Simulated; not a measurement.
RbAu:

```
Au Rb
1.0
     4.09800    0.00000    0.00000
     0.00000    4.09800    0.00000
     0.00000    0.00000    4.09800
Au Rb
1 1
Cartesian
  0.0000 0.0000 0.0000
  2.0490 2.0490 2.0490
```

Base run:

* Program: an electronic-structure code
* Functional: PBE0
* Potentials or basis: all-electron PAW datasets made for the crystal
* Cutoff: 270 eV (chosen from the basis error)
* k mesh: 6 × 6 × 6
* Occupations: fermi-dirac, width 0.05 eV
* Spin: no spin polarisation

Its results: band gap on the k mesh 0.86 eV, indirect (least direct gap 2.38 eV); pressure 1.0 GPa.

Question: The run is repeated on the same cell with these changes: functional from PBE0 to PBE; cutoff from 270 eV (chosen from the basis error) to 240 eV (chosen from the basis error). What comes out?

Answer: Band gap on the k mesh 0.23 eV, indirect (least direct gap 1.63 eV); pressure 1.0 GPa.

PBE0 gives the wider gap, since exact exchange removes part of the self-interaction.

Caveats: spin-orbit coupling is left out, which moves the levels of the heavy elements.

A k mesh can miss the band edges.

The runs don't all hold the same shells in valence.

Wall-clock times with 2 atoms in the input: PBE single point, 5.7 s; PBE0 single point, 6.3 min. They ran on one thread of Intel Xeon at 2.7 GHz. Each time covers all that its run computed. The hosts were shared, and the program was a development build.
